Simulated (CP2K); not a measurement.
The system is MnSe.

```
CELL_PARAMETERS angstrom
3.86687 0.00000 0.00000
1.93344 3.34881 0.00000
1.93344 1.11627 3.15729
ATOMIC_POSITIONS crystal
Se 0.50000 0.50000 0.50000
Mn 0.00000 0.00000 0.00000
```

The cell is a database's computed one.

Base run:

| Quantity | Value |
| --- | --- |
| Program | CP2K 2026.2 |
| Functional | TASK |
| Potentials or basis | POTENTIAL_UZH Se GTH-SCAN-q6, Mn GTH-SCAN-q15; TZVP-MOLOPT-SCAN-GTH, TZVP-MOLOPT-SR-GTH basis |
| Density cutoff | 10204 eV |
| k mesh | 8 × 8 × 8 |
| Occupations | fermi-dirac, width 0.05 eV |
| Spin | collinear spin, ferromagnetic start |
| Starting moments | [0.0, 4.0] μB |

Its results: band gap on the k mesh 0.61 eV, indirect (least direct gap 3.09 eV); pressure 7.2 GPa; net moment 5.00 μB per cell; site moments Se -0.07; Mn +5.07 μB.

The run is repeated on the same cell with these changes: functional from TASK to SCAN. What comes out?

Band gap on the k mesh 0.23 eV, indirect (least direct gap 2.17 eV); pressure 0.1 GPa; net moment 5.00 μB per cell; site moments Se -0.01; Mn +5.01 μB.

Caveats: the basis of atomic orbitals isn't converged, which shifts pressures, moduli and gaps; a cell with one magnetic atom can't hold antiferromagnetic order, which such compounds often take; the potentials were made for another functional, which shifts forces and pressure (some runs).

Not every run made on this cell is shown here.

Wall-clock times with 2 atoms in the input: TASK band structure, 1.9 min; SCAN band structure, 3.8 min. They ran on one thread of Arm Neoverse V2. Launch command: `OMP_NUM_THREADS=1 cp2k.psmp -i mnse_bands.inp -o mnse_bands.out`. The times give a sense of scale, and aren't a controlled comparison. The hosts were shared with other jobs, which can slow a run.
